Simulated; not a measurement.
# TiNi: levels along high-symmetry lines

```
Ti Ni
1.0
     2.98807    0.00000    0.00000
     0.00000    2.98807    0.00000
     0.00000    0.00000    2.98807
Ti Ni
1 1
Direct
  0.50000 0.50000 0.50000
  0.00000 0.00000 0.00000
```

Atom numbers follow the list: Ti1, Ni2.

Structure from Materials Project entry mp-571 (possibly hypothetical), not relaxed further.

Spin polarisation is left out, and whether a magnetic state lies lower isn't shown here.

These are results of DFT, PBE, all-electron LAPW, scalar-relativistic, not measurements.

Sampling and basis: a Γ-centred 14×14×14 k mesh, Fermi–Dirac smearing of 0.05 eV, basis error target 1 meV/atom, no spin polarisation.

Points in fractions of the reciprocal vectors of this cell: Γ (0, 0, 0), X (0, 0.5, 0), M (0.5, 0.5, 0), R (0.5, 0.5, 0.5). The path joins them by straight lines in the order Γ–X–M–Γ–R–X–R–M; legs that retrace an earlier one aren't tabulated. Energies are in eV from the Fermi level.

(1) Is there a gap?

(2) List the levels between -20 and 0.5 eV at the symmetry points.

Results:

(1) none: bands cross the Fermi level, a metal.

(2) 
Γ: -7.84, -3.90 (×2), -1.98 (×3), 0.47 (×2)
X: -4.32, -3.84, -2.75, -2.08 (×2), -1.67, -0.74, -0.59
M: -4.52, -3.91, -2.75 (×2), -1.26, -0.72, 0.46 (×2)
R: -2.82 (×3), -2.16 (×3), -1.24 (×2)

Timing: the run behind this (2 atoms in its input) took 31 s (wall time) on one thread (processor not recorded). Launch command: `dft run input.yaml --threads 1 --pin off --max-ram 2048MiB --backend cpu --events-out ev --progress --plain --runs-dir out`. The program was a development build.
